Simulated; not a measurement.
Sensitivity of the gradients in ZrO₂ to the input

Cell: an entry of the Crystallography Open Database (COD), ions relaxed with PBE at fixed cell.

Space group Pca2_1 (No. 29); a = 5.2600, b = 5.0680, c = 5.0770 Å.

```
site  Wyckoff  site symmetry       x       y       z
  Zr       4a              1  0.9690  0.7329  0.7535
  O5       4a              1  0.6315  0.9287  0.8894
  O9       4a              1  0.7672  0.4610  0.0011
```

One atom of each set is listed.

Reference run. The numbers come from a DFT calculation (PBE, plane waves and PAW (field gradients read without the response of the frozen cores, which leaves them typically 4 to 6 % off), scalar-relativistic, 420 eV cutoff, Γ-centred 4×4×4 k-points, Fermi–Dirac smearing 0.02 eV).

Problem. The input is changed as follows: `hamiltonian.xc`: pbe → pbesol. What happens to V_zz (10²¹ V/m²) and η?

Solution. 

| site | V_zz reference | η reference | V_zz changed | η changed |
| --- | --- | --- | --- | --- |
| Zr | 4.42 | 0.83 | 4.42 | 0.82 |
| O5 | -2.61 | 0.63 | -2.47 | 0.72 |
| O9 | 2.13 | 0.24 | 2.13 | 0.22 |

The largest change of V_zz is on O5, from -2.61 to -2.47. In per cent, |V_zz| changes by 0 on Zr, -5 to 0 on O (all sites that start above 0.5). New warnings: pseudo functional mismatch.

On the reference run: At this cell the PBE pressure is 6 GPa, so with PBE the cell would grow if it were relaxed. Without spin–orbit coupling (the program notes it for Zr) the gradients can shift by some per cent, and by up to a factor of two, as the program warns.

Time and hardware: of two timed runs behind this (inputs of 12 atoms), the shorter needed 20 s of wall time and the longer 67 s, on one thread of Intel Xeon Platinum 8259CL (Skylake/Cascade Lake). Launch command: `dft run input.yaml --threads 1 --pin off --max-ram 3072MiB --backend cpu --events-out ev --progress --plain --runs-dir out`. The hosts were shared, and the program was a development build.
